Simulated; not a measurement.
TiAu:

```
Au Ti
1.0
     4.61507    0.00000    0.00000
     0.00000    2.95519    0.00000
     0.00000    0.00000    4.94751
Au Ti
2 2
Direct
  0.75000 0.50000 0.67589
  0.25000 0.50000 0.32411
  0.75000 0.00000 0.17981
  0.25000 0.00000 0.82019
```

The cell is a database's computed one.

```yaml
Program: an electronic-structure code
Task: relaxation of cell and atoms
Functional: PBEsol
Dispersion: D4
Potentials_or_basis: built-in PAW
Cutoff: "420 eV (not typed: the program's choice for these potentials)"
k_mesh: 6 × 9 × 6
Occupations: fermi-dirac, width 0.05 eV
Spin: no spin polarisation
```

At the start: volume 16.87 Å³/atom.

Question: How do energy, volume and symmetry change on relaxing?

Answer: It ends after 6 steps and the volume is 15.99 Å³/atom (-5.2 %); space group Pmma (No. 51, to 0.05 Å).

The path:
```tsv
step	energy change (eV)	largest force (eV/Å)	volume (Å³)
1	0.0000	0.3340	67.48
2	-0.0028	0.3177	60.59
3	-0.1198	0.0454	64.42
4	-0.1225	0.0074	64.01
5	-0.1229	0.0092	63.96
6	-0.1221	0.0092	63.96
```

Final structure:
```
Au Ti
1.0
     4.59651    0.00000    0.00000
     0.00000    2.84192    0.00000
     0.00000    0.00000    4.89629
Au Ti
2 2
Direct
  0.75000 0.50000 0.68016
  0.25000 0.50000 0.31984
  0.75000 0.00000 0.18613
  0.25000 0.00000 0.81387
```

Caveat: the plane-wave basis is chosen anew once the cell has moved, so the energies of steps on either side of that aren't comparable; the PAW data sets come from PBE, with cores solved anew for the run's functional, which leaves a small shift of forces and pressure.

The PBEsol+D4 cell relaxation behind this (4 atoms in its input) needed 18 s on 2 threads of Intel Xeon Platinum 8488C (Sapphire Rapids), with a peak memory of 0.52 GiB. The command was `dft run input.yaml --threads 2 --pin off --max-ram 5632MiB --backend cpu --events-out ev --progress --plain --runs-dir out`. The host was shared, so the time is rough. The program was a development build.
